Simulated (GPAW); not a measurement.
# ScS (Fm-3m) in GPAW: a series of runs

The runs below take ScS through relaxation of cell and atoms, with PBE+D4, PBEsol+D3(BJ), PBEsol+D4, RPBE+D3(BJ).

All numbers are computed with GPAW 26.7.0; they aren't measurements. Logs are shortened: lines on timing, memory, paths and dates and some standing lists are left out, and cuts for length are marked. The log counts tension as positive stress, the text compression.

## (1) The crystal as given

The structure is cubic, space group Fm-3m (No. 225). Conventional cell: a = 5.166 Å, b = 5.166 Å, c = 5.166 Å, α = 90.00°, β = 90.00°, γ = 90.00°. Sc (site symmetry m-3m) is surrounded by 6 S at 2.58 Å. S (site symmetry m-3m) has 6 Sc at 2.58 Å as nearest neighbours.

## (2) Relaxation of cell and atoms, PBE+D4, target pressure 1 GPa, at which the enthalpy is minimised

run.py reads:

```python
from ase import Atoms
from ase.calculators.mixing import SumCalculator
from ase.filters import FrechetCellFilter
from ase.io import write
from ase.optimize import LBFGS
from ase.units import GPa
from dftd4.ase import DFTD4
from gpaw import GPAW, PW

atoms = Atoms(['Sc', 'S'],
              cell=[[0.0, 2.583, 2.583],
                    [2.583, 0.0, 2.583],
                    [2.583, 2.583, 0.0]],
              scaled_positions=[[0.5, 0.5, 0.5],
                                [0.0, 0.0, 0.0]],
              pbc=True)

calc = GPAW(mode=PW(600),
            xc='PBE',
            kpts={'size': (9, 9, 9), 'gamma': True},
            occupations={'name': 'fermi-dirac', 'width': 0.05},
            nbands=19,
            convergence={'density': 1e-05, 'forces': 0.0001},
            maxiter=150,
            txt='gpaw.txt')
atoms.calc = SumCalculator([calc, DFTD4(method='pbe')])
opt = LBFGS(FrechetCellFilter(atoms, scalar_pressure=1 * GPa), trajectory='relax.traj', logfile='-')
done = opt.run(fmax=0.02, steps=40)
calc.write('gs.gpw')
write('result.traj', atoms)
print('Converged:', done)
print('Cell:', atoms.cell.cellpar().round(4))
print('Volume:', round(atoms.get_volume(), 4))
print(atoms.get_scaled_positions().round(5))
```

Potentials or basis: GPAW PAW data sets (gpaw-data 1.2.1), pw.

On the command line:

```sh
$ OMP_NUM_THREADS=1 python run.py
```

gpaw.txt:

```text
__  _  _
 | _ |_)|_||  |
 |__||  | ||/\| - 26.7.0

Input parameters:
  mode=PW(ecut=600.0),
  convergence={'density': 1e-05, 'forces': 0.0001},
  kpts=MonkhorstPack(size=(9, 9, 9), gamma=True),
  maxiter=150,
  nbands=19,
  occupations=Occupations(name='fermi-dirac', width=0.05),
  xc=XC(name='PBE')

Diagonalizing LCAO Hamiltonian
Converting LCAO to pw mode

               Sc

       S

Atoms  # Å, Bohr magnetons
|   | symbol |        x |        y |        z |    initial magnetic moments |
|---|--------|----------|----------|----------|-----------------------------|
| 0 |     Sc | 2.583000 | 2.583000 | 2.583000 | ( 0.0000,  0.0000,  0.0000) |
| 1 |      S | 0.000000 | 0.000000 | 0.000000 | ( 0.0000,  0.0000,  0.0000) |

Unit cell  # Å
| periodic |        x |        y |        z |  lengths |    angles |
|----------|----------|----------|----------|----------|-----------|
|      yes | 0.000000 | 2.583000 | 2.583000 | 3.652914 | 60.000000 |
|      yes | 2.583000 | 0.000000 | 2.583000 | 3.652914 | 60.000000 |
|      yes | 2.583000 | 2.583000 | 0.000000 | 3.652914 | 60.000000 |

Number of symmetries: 48
Symmetry operations  # r_c * U_cc + t_c -> r_c
|    | kind |            matrix            |
|----|------|------------------------------|
|  0 |  σ   |  1, 0, 0,  1, 0,-1,  1,-1, 0 |
|  1 |  C2  |  1, 0, 0,  1,-1, 0,  1, 0,-1 |
|  2 |  E   |  1, 0, 0,  0, 1, 0,  0, 0, 1 |
|  3 |  σ   |  1, 0, 0,  0, 0, 1,  0, 1, 0 |
|  4 |  C4  |  1, 0,-1,  1, 0, 0,  1,-1, 0 |
|  5 |  S6  |  1, 0,-1,  1,-1, 0,  1, 0, 0 |
|  6 |  σ   |  1, 0,-1,  0, 1,-1,  0, 0,-1 |
|  7 |  C3  |  1, 0,-1,  0, 0,-1,  0, 1,-1 |
|  8 |  S6  |  1,-1, 0,  1, 0, 0,  1, 0,-1 |
|  9 |  C4  |  1,-1, 0,  1, 0,-1,  1, 0, 0 |
| 10 |  C3  |  1,-1, 0,  0,-1, 1,  0,-1, 0 |
| 11 |  σ   |  1,-1, 0,  0,-1, 0,  0,-1, 1 |
| 12 |  σ   |  0, 1, 0,  1, 0, 0,  0, 0, 1 |
| 13 |  C4  |  0, 1, 0,  0, 1,-1, -1, 1, 0 |
| 14 |  C3  |  0, 1, 0,  0, 0, 1,  1, 0, 0 |
| 15 |  S6  |  0, 1, 0, -1, 1, 0,  0, 1,-1 |
| 16 |  C2  |  0, 1,-1,  1, 0,-1,  0, 0,-1 |
| 17 |  σ   |  0, 1,-1,  0, 1, 0, -1, 1, 0 |
| 18 |  S4  |  0, 1,-1,  0, 0,-1,  1, 0,-1 |
| 19 |  C4  |  0, 1,-1, -1, 1, 0,  0, 1, 0 |
| 20 |  C3  |  0, 0, 1,  1, 0, 0,  0, 1, 0 |
| 21 |  σ   |  0, 0, 1,  0, 1, 0,  1, 0, 0 |
| 22 |  S6  |  0, 0, 1,  0,-1, 1, -1, 0, 1 |
| 23 |  C4  |  0, 0, 1, -1, 0, 1,  0,-1, 1 |
| 24 |  S4  |  0, 0,-1,  1, 0,-1,  0, 1,-1 |
| 25 |  C3  |  0, 0,-1,  0, 1,-1,  1, 0,-1 |
| 26 |  C2  |  0, 0,-1,  0,-1, 0, -1, 0, 0 |
| 27 |  S6  |  0, 0,-1, -1, 0, 0,  0,-1, 0 |
| 28 |  S4  |  0,-1, 1,  1,-1, 0,  0,-1, 0 |
| 29 |  C4  |  0,-1, 1,  0, 0, 1, -1, 0, 1 |
| 30 |  C2  |  0,-1, 1,  0,-1, 0,  1,-1, 0 |
| 31 |  σ   |  0,-1, 1, -1, 0, 1,  0, 0, 1 |
| 32 |  C3  |  0,-1, 0,  1,-1, 0,  0,-1, 1 |
| 33 |  S6  |  0,-1, 0,  0, 0,-1, -1, 0, 0 |
| 34 |  S4  |  0,-1, 0,  0,-1, 1,  1,-1, 0 |
| 35 |  C2  |  0,-1, 0, -1, 0, 0,  0, 0,-1 |
| 36 |  C2  | -1, 1, 0,  0, 1, 0,  0, 1,-1 |
| 37 |  S6  | -1, 1, 0,  0, 1,-1,  0, 1, 0 |
| 38 |  S4  | -1, 1, 0, -1, 0, 1, -1, 0, 0 |
| 39 |  C3  | -1, 1, 0, -1, 0, 0, -1, 0, 1 |
| 40 |  S6  | -1, 0, 1,  0, 0, 1,  0,-1, 1 |
| 41 |  C2  | -1, 0, 1,  0,-1, 1,  0, 0, 1 |
| 42 |  C3  | -1, 0, 1, -1, 1, 0, -1, 0, 0 |
| 43 |  S4  | -1, 0, 1, -1, 0, 0, -1, 1, 0 |
| 44 |  C2  | -1, 0, 0,  0, 0,-1,  0,-1, 0 |
| 45 |  i   | -1, 0, 0,  0,-1, 0,  0, 0,-1 |
| 46 |  σ   | -1, 0, 0, -1, 1, 0, -1, 0, 1 |
| 47 |  C2  | -1, 0, 0, -1, 0, 1, -1, 1, 0 |

BZ-sampling:
  Number of BZ points: 729
  Number of IBZ points: 35

  Monkhorst-Pack size: [9, 9, 9]
  Monkhorst-Pack shift: [0, 0, 0]

K-points  # in reciprocal-cell coordinates
|     |                                coordinates |     weight |
|-----|--------------------------------------------|------------|
|   0 | (  0.00000000,   0.00000000,   0.00000000) | 0.00137174 |
|   1 | (  0.11111111,   0.11111111,   0.00000000) | 0.00823045 |
|   2 | (  0.11111111,   0.11111111,   0.11111111) | 0.01097394 |
|   3 | (  0.22222222,   0.11111111,   0.11111111) | 0.01646091 |
|   4 | (  0.22222222,   0.22222222,   0.00000000) | 0.00823045 |
|   5 | (  0.22222222,   0.22222222,   0.11111111) | 0.03292181 |
|   6 | (  0.22222222,   0.22222222,   0.22222222) | 0.01097394 |
|   7 | (  0.33333333,   0.22222222,   0.11111111) | 0.03292181 |
|   8 | (  0.33333333,   0.22222222,   0.22222222) | 0.03292181 |
|   9 | (  0.33333333,   0.33333333,  -0.33333333) | 0.01646091 |
| ... |                                            |            |
|  34 | (  0.44444444,   0.44444444,   0.44444444) | 0.01097394 |

Plane wave coefficients: 1167
Cutoff: 600.0 eV
[... 142 lines left out ...]
|------------|---------------|-----------|
|          0 |       -40.804 |     2.000 |
|        ... |               |           |
|          3 |       -19.414 |     2.000 |
|          4 |        -6.106 |     2.000 |
|          5 |         6.507 |     2.000 |
|          6 |         6.507 |     2.000 |
|          7 |         6.507 |     2.000 |
|          8 |         9.196 |     1.996 |
[... 8 lines left out ...]
|         17 |        19.793 |     0.000 |
|         18 |        23.280 |     0.000 |

No gap
No difference between direct/indirect transitions

Stress tensor  # eV/Ang^3
|         x |         y |         z |
|-----------|-----------|-----------|
| -0.017577 | -0.000000 |  0.000000 |
| -0.000000 | -0.017577 | -0.000000 |
|  0.000000 | -0.000000 | -0.017577 |

Forces  # eV/Ang
|        x |        y |        z |
|----------|----------|----------|
| -0.00000 | -0.00000 | -0.00000 |  # Sc   0
|  0.00000 | -0.00000 | -0.00000 |  # S    1

Diagonalizing LCAO Hamiltonian
Converting LCAO to pw mode

               Sc

       S

Atoms  # Å, Bohr magnetons
|   | symbol |        x |        y |         z |    initial magnetic moments |
|---|--------|----------|----------|-----------|-----------------------------|
| 0 |     Sc | 2.579262 | 2.579262 |  2.579262 | ( 0.0000,  0.0000,  0.0000) |
| 1 |      S | 0.000000 | 0.000000 | -0.000000 | ( 0.0000,  0.0000,  0.0000) |

Unit cell  # Å
| periodic |        x |        y |        z |  lengths |    angles |
|----------|----------|----------|----------|----------|-----------|
|      yes | 0.000000 | 2.579262 | 2.579262 | 3.647627 | 59.999999 |
|      yes | 2.579262 | 0.000000 | 2.579262 | 3.647627 | 59.999999 |
|      yes | 2.579262 | 2.579262 | 0.000000 | 3.647627 | 59.999999 |

Number of symmetries: 12
Symmetry operations  # r_c * U_cc + t_c -> r_c
|    | kind |            matrix            |
|----|------|------------------------------|
|  0 |  E   |  1, 0, 0,  0, 1, 0,  0, 0, 1 |
|  1 |  σ   |  1, 0, 0,  0, 0, 1,  0, 1, 0 |
|  2 |  σ   |  0, 1, 0,  1, 0, 0,  0, 0, 1 |
|  3 |  C3  |  0, 1, 0,  0, 0, 1,  1, 0, 0 |
|  4 |  C3  |  0, 0, 1,  1, 0, 0,  0, 1, 0 |
|  5 |  σ   |  0, 0, 1,  0, 1, 0,  1, 0, 0 |
|  6 |  C2  |  0, 0,-1,  0,-1, 0, -1, 0, 0 |
|  7 |  S6  |  0, 0,-1, -1, 0, 0,  0,-1, 0 |
|  8 |  S6  |  0,-1, 0,  0, 0,-1, -1, 0, 0 |
|  9 |  C2  |  0,-1, 0, -1, 0, 0,  0, 0,-1 |
| 10 |  C2  | -1, 0, 0,  0, 0,-1,  0,-1, 0 |
| 11 |  i   | -1, 0, 0,  0,-1, 0,  0, 0,-1 |

BZ-sampling:
  Number of BZ points: 729
  Number of IBZ points: 85
[... 164 lines left out ...]
|------------|---------------|-----------|
|          0 |       -40.744 |     2.000 |
|        ... |               |           |
|          3 |       -19.354 |     2.000 |
|          4 |        -6.078 |     2.000 |
|          5 |         6.558 |     2.000 |
|          6 |         6.558 |     2.000 |
|          7 |         6.558 |     2.000 |
|          8 |         9.240 |     1.997 |
[... 8 lines left out ...]
|         17 |        19.871 |     0.000 |
|         18 |        23.370 |     0.000 |

No gap
No difference between direct/indirect transitions

Stress tensor  # eV/Ang^3
|         x |         y |         z |
|-----------|-----------|-----------|
| -0.020655 |  0.000000 |  0.000000 |
|  0.000000 | -0.020655 |  0.000000 |
|  0.000000 |  0.000000 | -0.020655 |

Forces  # eV/Ang
|       x |        y |        z |
|---------|----------|----------|
| 0.00000 | -0.00000 |  0.00000 |  # Sc   0
| 0.00000 |  0.00000 | -0.00000 |  # S    1

Interpolating wave functions to new cell

               Sc

       S

Atoms  # Å, Bohr magnetons
|   | symbol |        x |        y |        z |    initial magnetic moments |
|---|--------|----------|----------|----------|-----------------------------|
| 0 |     Sc | 2.567961 | 2.567961 | 2.567961 | ( 0.0000,  0.0000,  0.0000) |
| 1 |      S | 0.000000 | 0.000000 | 0.000000 | ( 0.0000,  0.0000,  0.0000) |

Unit cell  # Å
| periodic |        x |        y |        z |  lengths |    angles |
|----------|----------|----------|----------|----------|-----------|
|      yes | 0.000000 | 2.567961 | 2.567961 | 3.631646 | 59.999996 |
|      yes | 2.567961 | 0.000000 | 2.567961 | 3.631646 | 59.999996 |
|      yes | 2.567961 | 2.567961 | 0.000000 | 3.631646 | 59.999996 |

Number of symmetries: 12
Symmetry operations  # r_c * U_cc + t_c -> r_c
|    | kind |            matrix            |
|----|------|------------------------------|
|  0 |  E   |  1, 0, 0,  0, 1, 0,  0, 0, 1 |
|  1 |  σ   |  1, 0, 0,  0, 0, 1,  0, 1, 0 |
|  2 |  σ   |  0, 1, 0,  1, 0, 0,  0, 0, 1 |
|  3 |  C3  |  0, 1, 0,  0, 0, 1,  1, 0, 0 |
|  4 |  C3  |  0, 0, 1,  1, 0, 0,  0, 1, 0 |
|  5 |  σ   |  0, 0, 1,  0, 1, 0,  1, 0, 0 |
|  6 |  C2  |  0, 0,-1,  0,-1, 0, -1, 0, 0 |
|  7 |  S6  |  0, 0,-1, -1, 0, 0,  0,-1, 0 |
|  8 |  S6  |  0,-1, 0,  0, 0,-1, -1, 0, 0 |
|  9 |  C2  |  0,-1, 0, -1, 0, 0,  0, 0,-1 |
| 10 |  C2  | -1, 0, 0,  0, 0,-1,  0,-1, 0 |
| 11 |  i   | -1, 0, 0,  0,-1, 0,  0, 0,-1 |

BZ-sampling:
  Number of BZ points: 729
  Number of IBZ points: 85
[... 163 lines left out ...]
|------------|---------------|-----------|
|          0 |       -40.561 |     2.000 |
|        ... |               |           |
|          3 |       -19.172 |     2.000 |
|          4 |        -5.991 |     2.000 |
|          5 |         6.712 |     2.000 |
|          6 |         6.712 |     2.000 |
|          7 |         6.712 |     2.000 |
|          8 |         9.372 |     1.997 |
[... 8 lines left out ...]
|         17 |        20.109 |     0.000 |
|         18 |        23.645 |     0.000 |

No gap
No difference between direct/indirect transitions

Stress tensor  # eV/Ang^3
|         x |         y |         z |
|-----------|-----------|-----------|
| -0.030339 |  0.000000 |  0.000000 |
|  0.000000 | -0.030339 |  0.000000 |
|  0.000000 |  0.000000 | -0.030339 |

Forces  # eV/Ang
|        x |        y |        z |
|----------|----------|----------|
| -0.00000 | -0.00000 |  0.00000 |  # Sc   0
| -0.00000 |  0.00000 | -0.00000 |  # S    1

# Writing to gs.gpw (mode='')
```

It took 72 s on 1 thread of Arm Neoverse V2, shared host; peak memory 0.22 GiB.

Results:

```
Free energy                                            : -13.3562 eV
Relaxed volume                                         : 16.93 Å³/atom
Relaxed cell                                           : a = 3.632 Å, b = 3.632 Å, c = 3.632 Å, α = 60.00°, β = 60.00°, γ = 60.00°
Space group after relaxing (to 0.05 Å)                 : Fm-3m (No. 225)
Energy change on relaxing (the enthalpy is what falls) : +0.2 meV/atom
Ionic steps                                            : 3
Pressure after relaxing                                : 1.0 GPa
Band gap on the k mesh                                 : none (metal or under the smearing width)
Dispersion energy per atom                             : -0.408 eV
```

The path:
| step | energy change (eV) | largest force (eV/Å) | pressure (GPa) | volume (Å³) |
| --- | --- | --- | --- | --- |
| 1 | 0.0000 | 0.0000 | -0.89 | 34.47 |
| 2 | -0.0006 | 0.0000 | -0.42 | 34.32 |
| 3 | 0.0003 | 0.0000 | 1.03 | 33.87 |

Final structure:
```cif
data_structure
_symmetry_space_group_name_H-M 'P 1'
_symmetry_Int_Tables_number 1
_cell_length_a 3.6316
_cell_length_b 3.6316
_cell_length_c 3.6316
_cell_angle_alpha 60.000
_cell_angle_beta 60.000
_cell_angle_gamma 60.000
_cell_volume 33.87
loop_
_atom_site_label
_atom_site_type_symbol
_atom_site_fract_x
_atom_site_fract_y
_atom_site_fract_z
_atom_site_occupancy
Sc1 Sc 0.50000 0.50000 0.50000 1
S1 S 0.00000 0.00000 0.00000 1
```

Levels at points of the mesh, in eV from the Fermi level:
```tsv
k point	band 4	band 5	band 6	band 7	band 8	band 9	band 10	band 11	band 12	band 13
(0.00, 0.00, 0.00)	-28.87	-15.69	-2.99	-2.99	-2.99	-0.33	-0.33	-0.33	0.20	0.20
```

Caveat: the real-space grid changes only in steps as the cell moves; pairwise dispersion overbinds metals, which lowers pressure and volume.

## (3) Relaxation of cell and atoms, PBEsol+D3(BJ)

Changes to run.py since step 2:

```diff
@@ -5,5 +5,6 @@
 from ase.optimize import LBFGS
-from ase.units import GPa
-from dftd4.ase import DFTD4
-from gpaw import GPAW, PW
+from dftd3.ase import DFTD3
+from gpaw import GPAW, PW, setup_paths
+
+setup_paths.insert(0, '.')
 
@@ -18,3 +19,3 @@
 calc = GPAW(mode=PW(600),
-            xc='PBE',
+            xc='PBEsol',
             kpts={'size': (9, 9, 9), 'gamma': True},
@@ -25,4 +26,4 @@
             txt='gpaw.txt')
-atoms.calc = SumCalculator([calc, DFTD4(method='pbe')])
-opt = LBFGS(FrechetCellFilter(atoms, scalar_pressure=1 * GPa), trajectory='relax.traj', logfile='-')
+atoms.calc = SumCalculator([calc, DFTD3(method='pbesol', damping='d3bj')])
+opt = LBFGS(FrechetCellFilter(atoms), trajectory='relax.traj', logfile='-')
 done = opt.run(fmax=0.02, steps=40)
```

Potentials or basis: PAW data sets generated in the run's folder for this functional, pw.

On the command line:

```sh
$ gpaw-setup -f PBEsol S Sc
$ OMP_NUM_THREADS=1 python run.py
```

gpaw.txt:

```text
__  _  _
 | _ |_)|_||  |
 |__||  | ||/\| - 26.7.0

Input parameters:
  mode=PW(ecut=600.0),
  convergence={'density': 1e-05, 'forces': 0.0001},
  kpts=MonkhorstPack(size=(9, 9, 9), gamma=True),
  maxiter=150,
  nbands=19,
  occupations=Occupations(name='fermi-dirac', width=0.05),
  xc=XC(name='PBEsol')

Diagonalizing LCAO Hamiltonian
Converting LCAO to pw mode

               Sc

       S

Atoms  # Å, Bohr magnetons
|   | symbol |        x |        y |        z |    initial magnetic moments |
|---|--------|----------|----------|----------|-----------------------------|
| 0 |     Sc | 2.583000 | 2.583000 | 2.583000 | ( 0.0000,  0.0000,  0.0000) |
| 1 |      S | 0.000000 | 0.000000 | 0.000000 | ( 0.0000,  0.0000,  0.0000) |

Unit cell  # Å
| periodic |        x |        y |        z |  lengths |    angles |
[... 817 lines left out ...]
|   | symbol |        x |        y |        z |    initial magnetic moments |
|---|--------|----------|----------|----------|-----------------------------|
| 0 |     Sc | 2.542528 | 2.542528 | 2.542528 | ( 0.0000,  0.0000,  0.0000) |
| 1 |      S | 0.000000 | 0.000000 | 0.000000 | ( 0.0000,  0.0000,  0.0000) |

Unit cell  # Å
| periodic |        x |        y |         z |  lengths |    angles |
|----------|----------|----------|-----------|----------|-----------|
|      yes | 0.000000 | 2.542528 |  2.542528 | 3.595678 | 60.000000 |
|      yes | 2.542528 | 0.000000 |  2.542528 | 3.595678 | 60.000000 |
|      yes | 2.542528 | 2.542528 | -0.000000 | 3.595678 | 60.000000 |

Number of symmetries: 48
Symmetry operations  # r_c * U_cc + t_c -> r_c
|    | kind |            matrix            |
|----|------|------------------------------|
|  0 |  σ   |  1, 0, 0,  1, 0,-1,  1,-1, 0 |
|  1 |  C2  |  1, 0, 0,  1,-1, 0,  1, 0,-1 |
|  2 |  E   |  1, 0, 0,  0, 1, 0,  0, 0, 1 |
|  3 |  σ   |  1, 0, 0,  0, 0, 1,  0, 1, 0 |
|  4 |  C4  |  1, 0,-1,  1, 0, 0,  1,-1, 0 |
|  5 |  S6  |  1, 0,-1,  1,-1, 0,  1, 0, 0 |
|  6 |  σ   |  1, 0,-1,  0, 1,-1,  0, 0,-1 |
|  7 |  C3  |  1, 0,-1,  0, 0,-1,  0, 1,-1 |
|  8 |  S6  |  1,-1, 0,  1, 0, 0,  1, 0,-1 |
[... 228 lines left out ...]
Stress tensor  # eV/Ang^3
|         x |         y |         z |
|-----------|-----------|-----------|
| -0.027075 |  0.000000 | -0.000000 |
|  0.000000 | -0.027075 |  0.000000 |
| -0.000000 |  0.000000 | -0.027075 |

Forces  # eV/Ang
|       x |        y |        z |
|---------|----------|----------|
| 0.00000 |  0.00000 |  0.00000 |  # Sc   0
| 0.00000 | -0.00000 | -0.00000 |  # S    1

# Writing to gs.gpw (mode='')
```

stdout:

```text
Step          Energy          fmax
LBFGS:    0      -14.220641        0.555972
LBFGS:    1      -14.232214        0.422100
LBFGS:    2      -14.247148        0.024992
LBFGS:    3      -14.247197        0.001039
Converged: True
Cell: [ 3.5957  3.5957  3.5957 60.     60.     60.    ]
Volume: 32.8721
[[0.5 0.5 0.5]
 [0.  0.  0. ]]
```

It took 52 s on 1 thread of Arm Neoverse V2, shared host; peak memory 0.2 GiB.

What came out:

```
Free energy                            : -14.2511 eV
Relaxed volume                         : 16.44 Å³/atom
Relaxed cell                           : a = 3.596 Å, b = 3.596 Å, c = 3.596 Å, α = 60.00°, β = 60.00°, γ = 60.00°
Space group after relaxing (to 0.05 Å) : Fm-3m (No. 225)
Energy gained by relaxing              : 13.3 meV/atom
Ionic steps                            : 4
Pressure after relaxing                : 0.0 GPa
Band gap on the k mesh                 : none (metal or under the smearing width)
Dispersion energy per atom             : -0.432 eV
```

Step by step:
```
step  energy change (eV)  largest force (eV/Å)  pressure (GPa)  volume (Å³)
   1              0.0000                0.0000           -5.17        34.47
   2             -0.0116                0.0000           -3.97        34.06
   3             -0.0265                0.0000            0.24        32.80
   4             -0.0266                0.0000           -0.01        32.87
```

Final structure:
```
CELL_PARAMETERS angstrom
0.00000 2.54253 2.54253
2.54253 0.00000 2.54253
2.54253 2.54253 0.00000
ATOMIC_POSITIONS crystal
Sc 0.50000 0.50000 0.50000
S 0.00000 0.00000 0.00000
```

Levels at points of the mesh, in eV from the Fermi level:
```csv
k point,band 6,band 7,band 8,band 9,band 10,band 11,band 12,band 13
"(0.00, 0.00, 0.00)",-2.88,-2.88,-2.88,-0.35,-0.35,-0.35,0.21,0.21
```

Caveat: the real-space grid changes only in steps as the cell moves; pairwise dispersion overbinds metals, which lowers pressure and volume.

(Part 1 of 2 ends here.)
